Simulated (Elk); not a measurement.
**Na: Fourier components of the all-electron density**

```
Na
1.0
    -1.83592    1.83592    2.74833
     1.83592   -1.83592    2.74833
     1.83592    1.83592   -2.74833
Na
1
Cartesian
  0.0000 0.0000 0.0000
```

The conventional cell has a = 3.672 Å, b = 3.672 Å, c = 5.497 Å, α = 90.00°, β = 90.00°, γ = 90.00°. Na (atom 1) is surrounded by 12 Na at 3.67 to 3.78 Å.

Structure from Materials Project entry mp-974920 (possibly hypothetical), not relaxed further.

All numbers below come from DFT, PBE, all-electron APW+lo, Dirac cores, scalar-relativistic bands (Elk 11.2.3 with local patches).

The runs use a Γ-centred 13×13×13 k mesh, Fermi–Dirac smearing of 0.0544 eV, R·Kmax = 8 on the mean sphere radius, lmax = 10, no spin polarisation; local orbitals for empty d or f shells were added to the species files; no run of a second program bears this one out, and levels, gaps and moments can depend on Elk's basis and start.

|F| is in electrons for the cell listed above (1 atom), for atoms at rest (no thermal factor, no anomalous dispersion); h k l refer to that cell's reciprocal vectors, one member of each set of equal d and |F|.

(1) List the first reflections with d and |F|.

(2) What is F(000)?

Answers

(1) 
| h k l | count | d (Å) | sin θ/λ (1/Å) | F modulus (e) |
| --- | --- | --- | --- | --- |
| 1 0 0 | 8 | 3.0533 | 0.164 | 8.78 |
| 1 1 -1 | 2 | 2.7483 | 0.182 | 8.54 |
| 0 0 1 | 4 | 2.5964 | 0.193 | 8.40 |
| 1 1 -2 | 8 | 1.8874 | 0.265 | 7.37 |
| 1 -1 -1 | 4 | 1.8359 | 0.272 | 7.26 |
| 2 1 -2 | 8 | 1.6394 | 0.305 | 6.78 |
| 2 -1 -1 | 16 | 1.5734 | 0.318 | 6.59 |
| 0 2 0 | 8 | 1.5266 | 0.328 | 6.45 |
| 2 2 -2 | 2 | 1.3742 | 0.364 | 5.94 |
| 0 0 2 | 4 | 1.2982 | 0.385 | 5.65 |
| 0 3 -2 | 16 | 1.2228 | 0.409 | 5.34 |
| 2 2 -1 | 8 | 1.2145 | 0.412 | 5.30 |
| 1 -2 -1 | 8 | 1.1947 | 0.419 | 5.22 |
| 3 -1 -1 | 8 | 1.1738 | 0.426 | 5.12 |
| 2 -2 -1 | 8 | 1.1611 | 0.431 | 5.07 |
| 3 1 -1 | 8 | 1.1001 | 0.454 | 4.78 |
| 0 2 1 | 16 | 1.0696 | 0.467 | 4.64 |
| 2 3 -3 | 8 | 1.0531 | 0.475 | 4.56 |
| 3 0 0 | 8 | 1.0178 | 0.491 | 4.38 |
| 1 0 2 | 16 | 1.0013 | 0.499 | 4.30 |

(2) The number of electrons in the cell, 11.

Timing: the Elk run behind this took 36 s on one thread of Intel Xeon 6975P-C (Granite Rapids). Launch command: `OMP_NUM_THREADS=1 elk`. The host was shared with other jobs, which can slow a run.
